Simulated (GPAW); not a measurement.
ZnCdSe2 in GPAW: convergence with density grid spacing (A)

Input of the first run (density grid spacing (A) 0.24); the others differ in this setting and in those tied to it:

The input run.py:

```python
from ase.dft.bandgap import bandgap
from ase.io import read, write
from ase.units import GPa
from gpaw import GPAW, PW

atoms = read('ZnCdSe2.xyz')

calc = GPAW(mode=PW(600),
            h=0.24,
            xc='LDA',
            kpts={'size': (4, 4, 3), 'gamma': True},
            occupations={'name': 'fermi-dirac', 'width': 0.05},
            nbands=31,
            convergence={'density': 1e-05, 'energy': 1e-05},
            maxiter=100,
            txt='gpaw.txt')
atoms.calc = calc
energy = atoms.get_potential_energy()
forces = atoms.get_forces()
stress = atoms.get_stress()
calc.write('gs.gpw')
write('result.traj', atoms)
print(f'Energy: {energy:.6f} eV')
print('Forces (eV/A):')
print(forces.round(4))
print('Stress (GPa):', (stress / GPa).round(3))
print('Fermi level:', round(calc.get_fermi_level(), 4), 'eV')
print(f'Gap: {bandgap(calc)[0]:.4f} eV, direct: {bandgap(calc, direct=True)[0]:.4f} eV')
```

Contents of ZnCdSe2.xyz:

```xyz
4
Lattice="4.1504522600 0.0000000000 0.0000000000 0.0000000000 4.1504522600 0.0000000000 0.0000000000 0.0000000000 5.9619723100" Properties=species:S:1:pos:R:3 pbc="T T T"
Cd     0.0000000000      0.0000000000      0.0000000000
Se     2.0752261300      0.0000000000      1.6331188967
Se     0.0000000000      2.0752261300      4.3288534133
Zn     2.0752261300      2.0752261300      2.9809861550
```

Potentials or basis: the program's PAW data sets (release 1.2.1) made for this functional, pw.

Command:

```bash
$ OMP_NUM_THREADS=1 python run.py
```

The cell comes from a database or a generator and needn't be the stable form of this composition.

Hardware: 1 thread of Arm Neoverse V2 (shared host).

```
density grid spacing (A)  energy less the tightest run, at zero smearing (meV/atom)  pressure (GPa)  SCF cycles  CPU time (s)  peak memory (GiB)
                    0.24                                                       0.06           -3.50          10            16               0.18
                     0.2                                                      -0.09           -3.44          10            18               0.18
                    0.17                                                       0.00           -3.45          10            20               0.19
                    0.15                                                       0.00           -3.45          10            26                0.2
                    0.13                                                       0.00           -3.45          10            29               0.24
                    0.11                                                       0.00           -3.45          10            54               0.32
                    0.09                                                       0.00           -3.45          10            87               0.46
```

Against the tightest run, the energy stays within 1 meV/atom from 0.24 on; the pressure stays within 0.1 GPa from 0.24 on. The tightest run that finished is the yardstick and may itself not be fully converged.

Caveat, for the tightest run too: the k mesh is coarse.
